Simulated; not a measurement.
# WTeS (TeWS-type): one cell under locks on the spin (series 2)

What does it cost to force the spins of WTeS (TeWS-type) into other sizes and orders? Cell and atoms stay fixed.

Method: DFT PBEsol+U (U_eff = 1 eV on W d), plane waves, PAW, no spin–orbit coupling unless a run says so.

1 further run of the same task is left out (it didn't finish).

**1. Starting point**

It takes space group P3m1 (No. 156, trigonal). The conventional cell has a = 3.360 Å, b = 3.360 Å, c = 23.969 Å, α = 90.00°, β = 90.00°, γ = 120.00°. S (site symmetry 3m) is surrounded by 3 W at 2.46 Å. Around Te (site symmetry 3m) lie 3 W at 2.72 Å. Around W (site symmetry 3m) lie 6 S at 2.46 Å. Around W (site symmetry 3m) lie 6 Te at 2.72 Å.

As a file:

```cif
data_structure
_symmetry_space_group_name_H-M 'P3m1'
_symmetry_Int_Tables_number 156
_cell_length_a 3.3597
_cell_length_b 3.3597
_cell_length_c 23.9689
_cell_angle_alpha 90.000
_cell_angle_beta 90.000
_cell_angle_gamma 120.000
_cell_volume 234.30
loop_
_atom_site_label
_atom_site_type_symbol
_atom_site_symmetry_multiplicity
_atom_site_Wyckoff_symbol
_atom_site_fract_x
_atom_site_fract_y
_atom_site_fract_z
_atom_site_occupancy
S1 S 1 c 0.66667 0.33333 0.08709 1
S2 S 1 c 0.66667 0.33333 0.21379 1
Te1 Te 1 b 0.33333 0.66667 0.53077 1
Te2 Te 1 b 0.33333 0.66667 0.37208 1
W1 W 1 b 0.33333 0.66667 0.15044 1
W2 W 1 c 0.66667 0.33333 0.45144 1
```

The runs: total moment locked, 1.00 μB per cell; ferrimagnetic site moments held at first, then free; site moments held (series factor 0.3; the input gives the size); canted directions held, 30°; total moment locked, 4.40 μB per cell; total moment held at first, then free, 2.00 μB per cell.

An earlier series on this cell reached its lowest free state from «ferromagnetic start, free, default search», perhaps among other starts (it ended without moments).

**2. Total moment locked, 1.00 μB per cell**

The input, input.yaml:

```yaml
crystal:
  lattice:
    - [3.35967334, 0.0, 0.0]
    - [-1.67983667, 2.90956246, 0.0]
    - [0.0, 0.0, 23.96887969]
  atoms:
    - { symbol: S, position: [0.6666666667, 0.3333333333, 0.087087] }
    - { symbol: S, position: [0.6666666667, 0.3333333333, 0.213792] }
    - { symbol: Te, position: [0.3333333333, 0.6666666667, 0.530771] }
    - { symbol: Te, position: [0.3333333333, 0.6666666667, 0.372075] }
    - { symbol: W, position: [0.3333333333, 0.6666666667, 0.150435], spin: 0.5 }
    - { symbol: W, position: [0.6666666667, 0.3333333333, 0.451445], spin: 0.5 }
basis:
  ecutwfc: 420
  ecutrho_ratio: 4
kpoints:
  mp_grid: { grid: [6, 6, 1] }
hamiltonian:
  xc: pbesol
  hubbard:
    sites: [{ site: 4, l: d, u_eff: 1.0 }, { site: 5, l: d, u_eff: 1.0 }]
scf:
  occupations: { method: gaussian, width: 0.05 }
  lower_state_search: "off"
  max_iter: 150
output:
  forces: true
  stress: true
  eigenvalues: true
  populations: true
  hubbard: { sites: [{ site: 4, l: d }, { site: 5, l: d }] }
magnetization:
  spin_polarized: true
  initial_magnetization: 1.0
  spin_locking: { lock_magnetization: hard }
```

The lock stays on to the end, so the result is a constrained state.

On the command line:

```bash
> dft run input.yaml --threads 4 --pin off --max-ram 6144MiB --backend cpu --events-out ev --progress --plain --runs-dir out
```

Log (excerpt; [...] marks lines left out):

```text
Warning: output.stress: scf.convergence.dr2_threshold = 1e-7 eV (the SCF's general default) is looser than the 6e-10 eV advised for a printed stress (1e-10 eV for each atom of the cell: 6). What an SCF threshold leaves in a stress goes as its square root, and in the free energy as the [...]
Warning: RAYON_NUM_THREADS=4 ignored (pool sized by the plan → 4); use --threads N
S: projections on atomic orbitals take those of the free atom [Ne] 3s2 3p4, of charge +0.00 (hamiltonian.pseudopotentials.projection_atoms); the dataset's partial waves leave at most 1.6e-7 of an orbital's norm unspanned inside its sphere
Te: projections on atomic orbitals take those of the free atom [Kr] 4d10 5s2 5p4, of charge +0.00 (hamiltonian.pseudopotentials.projection_atoms); the dataset's partial waves leave at most 7.8e-6 of an orbital's norm unspanned inside its sphere
[...]
     1      S      6.1759    -0.0007
     2     Te     15.8721     0.1623
     3     Te     15.8471     0.1623
     4      W     13.4777     0.0987
     5      W     13.9749     0.5449
  spilling = 0.006975 (of n_electrons = 72.000000)
--- Occupation matrices: 2 shells (run DFT+U table (all-electron-ortho-atomic); ε = 1.22e-3) ---
  W4 d_5D: site group C3v (3m)
  W4 d_5D up     Tr n = 2.4790  λ = 0.438 0.438 0.493 0.493 0.617  [2× xz 0.50 E(1.00) | 2× x2-y2 0.50 E(1.00) | z2 1.00 A1(1.00)]
  W4 d_5D dn     Tr n = 2.3856  λ = 0.434 0.434 0.495 0.495 0.526  [2× xz 0.50 E(1.00) | 2× x2-y2 0.50 E(1.00) | z2 1.00 A1(1.00)]
  W5 d_5D: site group C3v (3m)
  W5 d_5D up     Tr n = 2.9167  λ = 0.512 0.512 0.616 0.616 0.661  [2× xz 0.50 E(1.00) | 2× x2-y2 0.50 E(1.00) | z2 1.00 A1(1.00)]
  W5 d_5D dn     Tr n = 2.3898  λ = 0.437 0.437 0.505 0.505 0.506  [2× x2-y2 0.50 E(1.00) | 3× z2 0.33 E(0.67)]
  Tr n, λ and their labels are of the run-group-symmetrised matrices; stabiliser: 6 of 12 elements of G0×{1,Θ} (closed), max defect 7.3e-16 at τ = 2.6e-4
```

Wall time 9.7 s (4 threads of Arm Neoverse V2, shared host); peak memory 0.69 GiB.

Result: no gap, pressure -2.2 GPa, moments in spheres Te 0.08; W 0.07, 0.39 μB, largest force component 0.55 eV/Å, 6 symmetry operations imposed.

How the shells are filled (orbitals counted by the eigenvalues of the occupation matrices):

```
        shell  channel  electrons  over 0.8  0.2 to 0.8  under 0.2
W 5d (atom 5)       up       2.48         0           5          0
W 5d (atom 5)     down       2.39         0           5          0
W 5d (atom 6)       up       2.92         0           5          0
W 5d (atom 6)     down       2.39         0           5          0
```

**3. Ferrimagnetic site moments held at first, then free**

input.yaml: that of step 2 with these lines changed.

```diff
@@ -10,4 +10,4 @@
     - { symbol: Te, position: [0.3333333333, 0.6666666667, 0.372075] }
-    - { symbol: W, position: [0.3333333333, 0.6666666667, 0.150435], spin: 0.5 }
-    - { symbol: W, position: [0.6666666667, 0.3333333333, 0.451445], spin: 0.5 }
+    - { symbol: W, position: [0.3333333333, 0.6666666667, 0.150435], spin: 2.0 }
+    - { symbol: W, position: [0.6666666667, 0.3333333333, 0.451445], spin: -0.8 }
 basis:
@@ -33,3 +33,2 @@
   spin_polarized: true
-  initial_magnetization: 1.0
-  spin_locking: { lock_magnetization: hard }
+  spin_locking: { lock_spins: true, n_iters: 12 }
```

The lock is temporary (n_iters 12) and is released on the way.

On the command line:

```bash
> dft run input.yaml --threads 4 --pin off --max-ram 6144MiB --backend cpu --events-out ev --progress --plain --runs-dir out
```

Log (excerpt; [...] marks lines left out):

```text
Warning: output.stress: scf.convergence.dr2_threshold = 1e-7 eV (the SCF's general default) is looser than the 6e-10 eV advised for a printed stress (1e-10 eV for each atom of the cell: 6). What an SCF threshold leaves in a stress goes as its square root, and in the free energy as the [...]
Warning: RAYON_NUM_THREADS=4 ignored (pool sized by the plan → 4); use --threads N
S: projections on atomic orbitals take those of the free atom [Ne] 3s2 3p4, of charge +0.00 (hamiltonian.pseudopotentials.projection_atoms); the dataset's partial waves leave at most 1.6e-7 of an orbital's norm unspanned inside its sphere
[...]
WARN: the starting moments were not kept: the SCF closed with an absolute magnetisation of 3.0e-5 μB, where they sum to 2.8 μB in size (2 sites). That is at most 0.1 of that sum. Measured as dr2_m measures the in/out step, that magnetisation stands 1.8e-10 eV from none, at or under the [...]
  spilling = 0.006757 (of n_electrons = 72.000000)
--- Occupation matrices: 2 shells (run DFT+U table (all-electron-ortho-atomic); ε = 6.44e-4) ---
  W4 d_5D: site group C3v (3m)
  W4 d_5D up     Tr n = 2.4304  λ = 0.438 0.438 0.496 0.496 0.562  [2× xz 0.50 E(1.00) | 2× x2-y2 0.50 E(1.00) | z2 1.00 A1(1.00)]
  W4 d_5D dn     Tr n = 2.4304  λ = 0.438 0.438 0.496 0.496 0.562  [2× xz 0.50 E(1.00) | 2× x2-y2 0.50 E(1.00) | z2 1.00 A1(1.00)]
  W5 d_5D: site group C3v (3m)
  W5 d_5D up     Tr n = 2.6371  λ = 0.513 0.513 0.533 0.540 0.540  [2× xz 0.50 E(1.00) | z2 1.00 A1(1.00) | 2× x2-y2 0.50 E(1.00)]
  W5 d_5D dn     Tr n = 2.6371  λ = 0.513 0.513 0.533 0.540 0.540  [2× xz 0.50 E(1.00) | z2 1.00 A1(1.00) | 2× x2-y2 0.50 E(1.00)]
  Tr n, λ and their labels are of the run-group-symmetrised matrices; stabiliser: 12 of 12 elements of G0×{1,Θ} (closed), max defect 2.8e-5 at τ = 1.4e-4
```

Wall time 13 s (4 threads of Arm Neoverse V2, shared host); peak memory 0.7 GiB.

Result: a gap on the mesh of 0.09 eV, pressure -2.5 GPa, no moment over 0.05 μB in any sphere, largest force component 0.49 eV/Å, 6 symmetry operations imposed.

The shells' filling, with natural orbitals sorted by occupation:

```
        shell  channel  electrons  over 0.8  0.2 to 0.8  under 0.2
W 5d (atom 5)       up       2.43         0           5          0
W 5d (atom 5)     down       2.43         0           5          0
W 5d (atom 6)       up       2.64         0           5          0
W 5d (atom 6)     down       2.64         0           5          0
```

**4. Site moments held (series factor 0.3; the input gives the size)**

input.yaml: that of step 3 with these lines changed.

```diff
@@ -10,4 +10,4 @@
     - { symbol: Te, position: [0.3333333333, 0.6666666667, 0.372075] }
-    - { symbol: W, position: [0.3333333333, 0.6666666667, 0.150435], spin: 2.0 }
-    - { symbol: W, position: [0.6666666667, 0.3333333333, 0.451445], spin: -0.8 }
+    - { symbol: W, position: [0.3333333333, 0.6666666667, 0.150435], spin: 0.6 }
+    - { symbol: W, position: [0.6666666667, 0.3333333333, 0.451445], spin: 0.6 }
 basis:
@@ -33,2 +33,2 @@
   spin_polarized: true
-  spin_locking: { lock_spins: true, n_iters: 12 }
+  spin_locking: { lock_spins: true }
```

The lock stays on to the end, so the result is a constrained state.

On the command line:

```bash
> dft run input.yaml --threads 4 --pin off --max-ram 6144MiB --backend cpu --events-out ev --progress --plain --runs-dir out
```

Log (excerpt; [...] marks lines left out):

```text
Warning: output.stress: scf.convergence.dr2_threshold = 1e-7 eV (the SCF's general default) is looser than the 6e-10 eV advised for a printed stress (1e-10 eV for each atom of the cell: 6). What an SCF threshold leaves in a stress goes as its square root, and in the free energy as the [...]
Warning: output.stress: the lock of the moments that magnetization.spin_locking holds to the close lets an SCF meet its threshold on dr2 anywhere within the lock's freeze window, and the stress can move with the moments there: no threshold on dr2 bounds that. The window is the square root [...]
Warning: RAYON_NUM_THREADS=4 ignored (pool sized by the plan → 4); use --threads N
[...]
  spilling = 0.006858 (of n_electrons = 72.000000)
--- Occupation matrices: 2 shells (run DFT+U table (all-electron-ortho-atomic); ε = 4.31e-3) ---
  W4 d_5D: site group C3v (3m)
  W4 d_5D up     Tr n = 2.7991  λ = 0.519 0.519 0.548 0.548 0.664  [2× xz 0.50 E(1.00) | 2× x2-y2 0.50 E(1.00) | z2 1.00 A1(1.00)]
  W4 d_5D dn     Tr n = 2.0732  λ = 0.353 0.353 0.445 0.445 0.478  [2× xz 0.50 E(1.00) | 2× x2-y2 0.50 E(1.00) | z2 1.00 A1(1.00)]
  W5 d_5D: site group C3v (3m)
  W5 d_5D up     Tr n = 2.9835  λ = 0.577 0.592 0.592 0.612 0.612  [z2 1.00 A1(1.00) | 2× xz 0.50 E(1.00) | 2× x2-y2 0.50 E(1.00)]
  W5 d_5D dn     Tr n = 2.2832  λ = 0.434 0.434 0.463 0.463 0.489  [2× xz 0.50 E(1.00) | 2× x2-y2 0.50 E(1.00) | z2 1.00 A1(1.00)]
  Tr n, λ and their labels are of the run-group-symmetrised matrices; stabiliser: 6 of 12 elements of G0×{1,Θ} (closed), max defect 7.8e-16 at τ = 9.1e-4
```

Run time: 15 s. Hardware: 4 threads of Arm Neoverse V2, shared host; peak memory 0.7 GiB.

Result: no gap, pressure -1.9 GPa, moments in spheres S -0.22; Te -0.17; W 0.60 μB, largest force component 0.40 eV/Å, 6 symmetry operations imposed.

The shells' filling, with natural orbitals sorted by occupation:

```
        shell  channel  electrons  over 0.8  0.2 to 0.8  under 0.2
W 5d (atom 5)       up       2.80         0           5          0
W 5d (atom 5)     down       2.07         0           5          0
W 5d (atom 6)       up       2.98         0           5          0
W 5d (atom 6)     down       2.28         0           5          0
```

(Part 1 of 4 ends here.)
